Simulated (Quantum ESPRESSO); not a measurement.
Te2Pd (Merenskyite) under changes of volume

One of the cells (24.111 Å³/atom); the others are scaled copies at fixed shape and fractional positions:

```
Te Pd
1.0
     4.03650    0.00000    0.00000
    -2.01825    3.49571    0.00000
     0.00000    0.00000    5.12620
Te Pd
2 1
Direct
  0.66667 0.33333 0.75000
  0.33333 0.66667 0.25000
  0.00000 0.00000 0.00000
```

| Property | Result |
| --- | --- |
| Program | Quantum ESPRESSO 7.5 |
| Functional | PBE |
| Potentials or basis | SSSP 1.3 efficiency PBE |
| Cutoff | 816 eV |
| Density cutoff | 5987 eV |
| k mesh | 8 × 8 × 5 |
| Occupations | fermi-dirac, width 0.05 eV |
| Spin | no spin polarisation |

```tsv
volume (Å³/atom)	energy over the lowest point (meV/atom)	pressure (GPa)	largest force (eV/Å)
22.664	148.33	16.1	1.844
23.147	?	?	?
23.629	69.52	10.2	1.331
24.111	42.35	7.8	1.107
24.593	22.18	5.6	0.903
25.075	8.29	3.6	0.715
25.558	0.00	1.9	0.544
```

Q: What does the run at 23.147 Å³/atom give?

A: Energy over the lowest point 104.54 meV/atom; pressure 13.0 GPa; largest force 1.576 eV/Å.

Worked out: A Birch-Murnaghan fit of order 3 (a polynomial in V^(-2/3)) to the other rows has its minimum at 26.13 Å³/atom, just outside them, with B0 = V·E''(V) = 80 GPa and B' = 4.9 at fixed shape and positions, which overstates the stiffness. It gives 104.50 meV/atom at 23.147 Å³/atom, against the run's 104.54, and -dE/dV = 13.0 GPa, against 13.0.

Energies are extrapolated to zero smearing.

Caveats: the cell's inner coordinates are idealised or old, which leaves forces on the atoms.

Time and hardware: 7 timed runs behind this (PBE single point; inputs of 3 atoms) needed 55 to 68 s of wall time each (median 59 s), on one thread of Arm Neoverse V1. Launch command: `OMP_NUM_THREADS=1 pw.x -in pw.in > pw.out`. The hosts were shared with other jobs, which can slow a run.
